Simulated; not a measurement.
A run of the program is set up as follows.

The input input.yaml:

```yaml
crystal:
  lattice:
    - [4.982, 0.0, 0.0]
    - [0.0, 4.982, 0.0]
    - [0.0, 0.0, 6.963]
  atoms:
    - { symbol: Si, position: [0.79897, 0.20103, 0.75] }
    - { symbol: Si, position: [0.70103, 0.70103, 0.5] }
    - { symbol: Si, position: [0.20103, 0.79897, 0.25] }
    - { symbol: Si, position: [0.29897, 0.29897, 0.0] }
    - { symbol: O, position: [0.10347, 0.23989, 0.82187] }
    - { symbol: O, position: [0.26011, 0.60347, 0.07187] }
    - { symbol: O, position: [0.89653, 0.76011, 0.32187] }
    - { symbol: O, position: [0.73989, 0.39653, 0.57187] }
    - { symbol: O, position: [0.60347, 0.26011, 0.92813] }
    - { symbol: O, position: [0.76011, 0.89653, 0.67813] }
    - { symbol: O, position: [0.39653, 0.73989, 0.42813] }
    - { symbol: O, position: [0.23989, 0.10347, 0.17813] }
hamiltonian:
  xc: rpbe
  pseudopotentials: { kind: paw }
kpoints:
  mp_grid: { grid: [6, 6, 4] }
scf:
  occupations: { method: fermi_dirac, width: 0.05 }
output:
  forces: true
  stress: true
  eigenvalues: true
relax:
  f_tol: 0.01
  max_steps: 40
  cell: { stress_tol: 0.05 }
```

Potentials or basis: built-in PAW.

The run is started by

```sh
$ dft run input.yaml --threads 4 --pin off --max-ram 11264MiB --backend cpu --events-out ev --progress --plain --runs-dir out
```

Question: What does it give for the relaxed cell?

Answer: a = 5.135 Å, b = 5.135 Å, c = 7.179 Å, α = 90.00°, β = 90.00°, γ = 90.00°.

Question: Predict the relaxed volume.

Answer: 15.78 Å³/atom.

Question: Estimate the band gap on the k mesh.

Answer: 5.56 eV, direct.

The path:
```csv
step,energy change (eV),largest force (eV/Å),volume (Å³)
1,0.0000,0.5452,172.82
2,-0.1728,0.2652,178.00
3,-0.2260,0.0216,183.64
4,-0.2251,0.0051,184.23
5,-0.2234,0.0105,184.95
6,-0.2750,0.0103,184.95
7,-0.2729,0.0043,187.68
8,-0.2701,0.0143,188.79
9,-0.2687,0.0018,189.31
10,-0.2822,0.0018,189.31
```

Caveat: the plane-wave basis is chosen anew once the cell has moved, so the energies of steps on either side of that aren't comparable; the pressure holds a Pulay correction of +0.4 GPa for the finite cutoff; the PAW data sets come from PBE, with cores solved anew for the run's functional, which leaves a small shift of forces and pressure. As with any semilocal functional, this RPBE gap is likely too small.

The RPBE cell relaxation behind this (12 atoms in its input) needed 61 s (wall time) on 4 threads of Arm Neoverse V2, with a peak memory of 0.56 GiB. The host was shared, and the program was a development build.
